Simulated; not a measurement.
Defect calculation, host HfO2

Level of theory: DFT PBE, scalar-relativistic, plane waves, PAW. (420 eV cutoff, 2×2×2 k-mesh, shifted by half a step, Gaussian smearing of 0.01 eV, collinear spin in charge 0 alone)

Host crystal, relaxed:

```xyz
12
Lattice="5.2938 0.0000 0.0000 0.0000 5.0692 0.0000 0.0000 0.0000 5.1010" Properties=species:S:1:pos:R:3 pbc="T T T"
Hf    0.1727    1.3499    1.2242
Hf    2.4742    1.3499    3.7746
Hf    2.8196    3.7194    1.2242
Hf    5.1211    3.7194    3.7746
O     1.9343    0.3427    1.9544
O     0.7126    0.3427    4.5049
O     3.8602    2.3461    2.4988
O     4.0806    2.3461    5.0492
O     1.4336    2.7231    5.0492
O     1.2133    2.7231    2.4988
O     4.5812    4.7266    1.9544
O     3.3595    4.7266    4.5049
```

Supercell of 48 atoms, rows in host cell vectors: 1 -1 -1; -1 -1 1; -1 1 -1. Atoms relax at the host's cell, keeping the symmetry that the supercell leaves at the site. The cell is small, so energies carry finite-size errors of tenths of an eV. The host's Kohn–Sham gap is 4.36 eV. Atoms are taken from and returned to the elements' standard states. Charged cells are corrected for image charges with the computed static dielectric tensor (mean 24.2) and aligned with the host's potential at far atoms (alignment terms reach 0.21 eV). No band-filling term is added, and the Fermi level counts from the host's valence band top.

Spin-orbit coupling is left out, which matters for the bands and energies of heavy elements.

The defect is a foreign atom on a Hf site at (0.033, 0.266, 0.240) of the host cell.

```json
{"charge": "+1", "E_f at the valence band top (eV)": "-0.21", "over the neutral state (eV)": "-3.65", "moment (μB)": "0.00", "largest move (Å)": "0.12", "atoms near the site": "1 O at 1.93 Å, 1 O at 2.04 Å, 1 O at 2.05 Å, 1 O at 2.06 Å, 1 O at 2.09 Å, 1 O at 2.23 Å, 1 O at 2.25 Å"}
{"charge": "0", "E_f at the valence band top (eV)": "3.43", "over the neutral state (eV)": "0.00", "moment (μB)": "1.00", "largest move (Å)": "0.06", "atoms near the site": "1 O at 2.02 Å, 2 O at 2.10 Å, 1 O at 2.12 Å, 1 O at 2.14 Å, 1 O at 2.20 Å, 1 O at 2.27 Å"}
{"charge": "-1", "E_f at the valence band top (eV)": "7.50", "over the neutral state (eV)": "4.07", "moment (μB)": "0.00", "largest move (Å)": "0.35", "atoms near the site": "1 O at 2.02 Å, 1 O at 2.07 Å, 2 O at 2.15 Å, 1 O at 2.17 Å, 1 O at 2.24 Å, 1 O at 2.25 Å"}
```

Among the charges computed the stable one is +1 at the valence band top, changing to 0 at 3.65 eV, changing to -1 at 4.07 eV.

Question: Which element is it? Judge by the nearest distance in charge 0 and covalent radii.
A. Rb
B. F
C. Cs
D. Y
E. Ta

Answer: E. The nearest neighbour is O at 2.02 Å, and the summed covalent radii with O are 3.10 Å for Cs, 1.23 Å for F, 2.86 Å for Rb, 2.36 Å for Ta, 2.56 Å for Y, so Ta fits best. Bonds can miss such sums by a tenth of an ångström or more.

Time and hardware: 7 of the runs behind this took 5.4 s to 7.3 min of wall time each (median 50 s), on 1 to 4 threads of Arm Neoverse V2 or Intel Xeon 6975P-C (Granite Rapids), where recorded. Among them: PBE single point, 50 s on 4 threads; PBE relaxation (3 runs), 2.6 to 7.3 min each on 4 threads. Launch command of the longest: `dft run input.yaml --threads 4 --pin off --max-ram 10240MiB --backend cpu --events-out ev --progress --plain --runs-dir out`. This isn't a like-for-like benchmark. Some machines were shared with other jobs. The program was a development build.
